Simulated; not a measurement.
# FeNi (R-3m): couplings from the magnetic force theorem

The geometry is a structure from the Materials Project, held fixed and not relaxed.

Functional, mesh and filling: LDA, 12×12×12 k mesh, Fermi–Dirac smearing of 0.05 eV. AE-PAW is all-electron PAW on datasets made for the crystal. Site moments are integrated in spheres about the atoms.

The input and its command:

```yaml
crystal:
  lattice:
    - [1.2579322376, 0.726267516, 4.1316480627]
    - [-1.2579322376, 0.726267516, 4.1316480627]
    - [0.0, -1.452535032, 4.1316480627]
  atoms:
    - { symbol: Fe, position: [0.0, 0.0, 0.0], spin: 2.4 }
    - { symbol: Ni, position: [0.5, 0.5, 0.5], spin: 0.7 }
magnetization:
  spin_polarized: true
kpoints:
  mp_grid: { grid: [12, 12, 12] }
  band_path:
    path:
      - [0.0, 0.0, 0.0]
      - [0.5, 0.5, 0.5]
      - [0.8127338969, 0.1872661031, 0.5]
      - [0.5, -0.1872661031, 0.1872661031]
      - [0.5, 0.0, 0.0]
      - [0.0, 0.0, 0.0]
      - [0.3436330515, -0.3436330515, 0.0]
      - [0.6563669485, 0.0, 0.3436330515]
      - [0.5, 0.0, 0.5]
    npoints: 8
scf:
  occupations: { method: fermi_dirac, width: 0.05 }
  lower_state_search: "off"
hamiltonian:
  xc: lda
  pseudopotentials: { kind: all_electron, datasets: crystal }
output:
  eigenvalues: false
  eigenstates:
    nscf_kmesh: { grid: [12, 12, 12] }
    top_band: c20
    exchange_couplings: { magnetic: [{ species: Fe }, { species: Ni }] }
```

Command: `dft run input.yaml --threads 2 --pin off --max-ram 5120MiB --backend cpu --events-out ev --progress --plain --runs-dir out`

Site moments (μB): Fe1 2.41, Ni2 0.71. Cell moment 3.08 μB.

Couplings come from the force theorem (directions of the magnetic atoms constrained, all else relaxed) on a 12×12×12 mesh, with E = −Σ J e_i·e_j over ordered pairs of unit vectors, so positive J favours parallel moments.

```
            pair  count  J AE-PAW (meV)  J, frozen-core files (meV)
Fe1–Fe at 2.52 Å      6          +11.37                      +11.18
Ni2–Ni at 2.52 Å      6           +6.00                       +5.96
Fe1–Ni at 2.53 Å      6          +11.40                      +11.28
Ni2–Fe at 2.53 Å      6          +11.40                      +11.28
Fe1–Ni at 3.56 Å      6           +1.10                       +1.07
Ni2–Fe at 3.56 Å      6           +1.10                       +1.07
Fe1–Fe at 4.36 Å      6          -10.64                      -10.48
Ni2–Ni at 4.36 Å      6           +0.16                       +0.15
Fe1–Ni at 4.36 Å     12           +0.97                       +0.96
Ni2–Fe at 4.36 Å     12           +0.97                       +0.96
Fe1–Fe at 4.38 Å      6           +0.29                       +0.28
Ni2–Ni at 4.38 Å      6           +0.65                       +0.64
Fe1–Fe at 5.03 Å      6           +3.32                       +3.26
Ni2–Ni at 5.03 Å      6           +0.20                       +0.19
Fe1–Fe at 5.05 Å      6           -3.13                       -3.07
Ni2–Ni at 5.05 Å      6           -0.19                       -0.20
```

What ordering temperature follows for classical moments?

875 K in mean field, and 594 K by Tyablikov's decoupling, from all shells, not only those listed. Mean field overestimates it as a rule, and the couplings show only that this order is stable against small turns, not that no other order lies lower.

What spin-wave stiffness do they give?

D = 198, 198 and 212 meV Å² along x, y and z; on one mesh this is a rough figure.

The couplings come from one mesh, and their convergence in k wasn't tested.

The runs typed with the search for lower states off end where their start leads. The program couldn't verify every level among the many empty bands that the force theorem sums over. The magnetic state is the one that this cell and start allow. It needn't be the compound's measured order, which may need a larger cell or be absent.

Cost: of two timed runs behind this (inputs of 2 atoms), the shorter took 5.7 min of wall time and the longer 10 min, on 2 threads of Arm Neoverse V2. The hosts were shared, so the times are rough. The program was a development build.
